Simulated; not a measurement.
**YHg (Pm-3m): electronic heat capacity and spin susceptibility from the density of states**

All numbers below come from DFT PBE, scalar-relativistic, plane waves, PAW.

Cutoff 420 eV; k points 12×12×12 on the computed 2-atom cell (Γ-centred); Gaussian smearing, width 0.10 eV; no spin polarisation.

Relaxed cell: Pm-3m, a = 3.727 Å, b = 3.727 Å, c = 3.727 Å, α = 90.00°, β = 90.00°, γ = 90.00°, 2 atoms in the primitive cell. Whether it is the stable form of this composition wasn't checked.

The density of states at the Fermi level is 2.113 states/eV in the cell of 2 atoms (1 formula unit; both spins, tetrahedra on a 18×18×18 mesh).

Q: What Sommerfeld coefficient and Pauli susceptibility does this give?

A: Per formula unit N(E_F) = 2.113 states/eV. γ = (π²/3) k_B² N(E_F) N_A = 2.357 mJ/(mol K²) per state/eV, so γ = 5.0 mJ/(mol K²), a mole of formula units. χ_P = μ_B² N(E_F) N_A = 3.23×10⁻⁵ emu/mol per state/eV gives 6.8×10⁻⁵ emu/mol. This is the bare band result: a measured γ of the same phase is as a rule larger by a factor 1 + λ from phonons and spin fluctuations, the spin part of χ is larger by the Stoner factor, and a measured χ also holds orbital and core terms. N(E_F) at one energy is sensitive to the mesh where the density of states has sharp peaks.

Spin-orbit coupling is left out, which matters for the bands of heavy elements.

Cost: 1 run of about 0.21 core-minutes, on AMD EPYC 9R45 (Zen 5) (shared hosts).